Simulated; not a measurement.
A surface is cut from this relaxed crystal of RbAu:

```cif
data_structure
_symmetry_space_group_name_H-M 'P 1'
_symmetry_Int_Tables_number 1
_cell_length_a 4.1952
_cell_length_b 4.1952
_cell_length_c 4.1952
_cell_angle_alpha 90.000
_cell_angle_beta 90.000
_cell_angle_gamma 90.000
_cell_volume 73.84
loop_
_atom_site_label
_atom_site_type_symbol
_atom_site_fract_x
_atom_site_fract_y
_atom_site_fract_z
_atom_site_occupancy
Rb1 Rb 0.50000 0.50000 0.50000 1
Au1 Au 0.00000 0.00000 0.00000 1
```

Miller indices refer to the conventional cell of Pm-3m (No. 221), a = 4.195 Å, b = 4.195 Å, c = 4.195 Å, α = 90.00°, β = 90.00°, γ = 90.00°. The bulk's gap is 0.41 eV.

Consider the (110) slab of 4 planes, 8.9 Å thick with 15 Å of vacuum as cut; outer planes RbAu (top) and RbAu (bottom), all atoms relaxed.

These are results of DFT PBE, scalar-relativistic, plane waves, PAW, not measurements. Settings: cutoff 420 eV, Γ-centred mesh 8×6×1 on the computed 8-atom cell, Gaussian smearing of 0.05 eV; no spin polarisation. A dipole correction removes the field between periodic images along c.

(1) Estimate the surface energy (mean of both faces).

(2) Estimate the gap of the slab on the mesh.

(3) Give the bulk valence band top under the vacuum level.

(4) Give the bulk conduction band bottom under the vacuum level.

(5) The top two planes lie 2.966 Å apart in the bulk. How does relaxation change this?

Slabs this thin can still miss converged surface energies by a few hundredths of a J/m² and work functions by about a tenth of an eV.

Spin-orbit coupling is left out, which matters for the bands of heavy elements. Gaps are read on the k points sampled, so a band crossing between them can be missed.

Answers

(1) 0.15 J/m².

(2) 0.96 eV.

(3) 3.21 eV.

(4) 2.80 eV.

(5) The spacing becomes 2.889 Å (-2.6 %), and the top plane rumples by 0.076 Å.

γ = (E_slab − N·E_bulk)/2A = 0.468 eV / (2 × 24.89 Å²) = 9.4 meV/Å² = 0.15 J/m², with N = 8 atoms. The cut crosses 4 bonds a cell (neighbours within 10 % of the shortest distances), so each costs 0.12 eV on this count. The top two spacings change in opposite senses (-2.6 and +1.2 %). The top plane, flat in the bulk, buckles with Rb 0.08 Å above Au.

Wall-clock times, where recorded: PBE cell relaxation (2 atoms), 8.2 s; PBE single point (2 runs, 2 to 8 atoms), 2.8 to 37 s each; PBE relaxation (8 atoms), 2.4 min. They ran on 2 threads of Arm Neoverse V2. Launch command: `dft run input.yaml --threads 2 --pin off --max-ram 5632MiB --backend cpu --events-out ev --progress --plain --runs-dir out`. Each time covers all that its run computed. The hosts were shared, so the times are rough. The program was a development build.
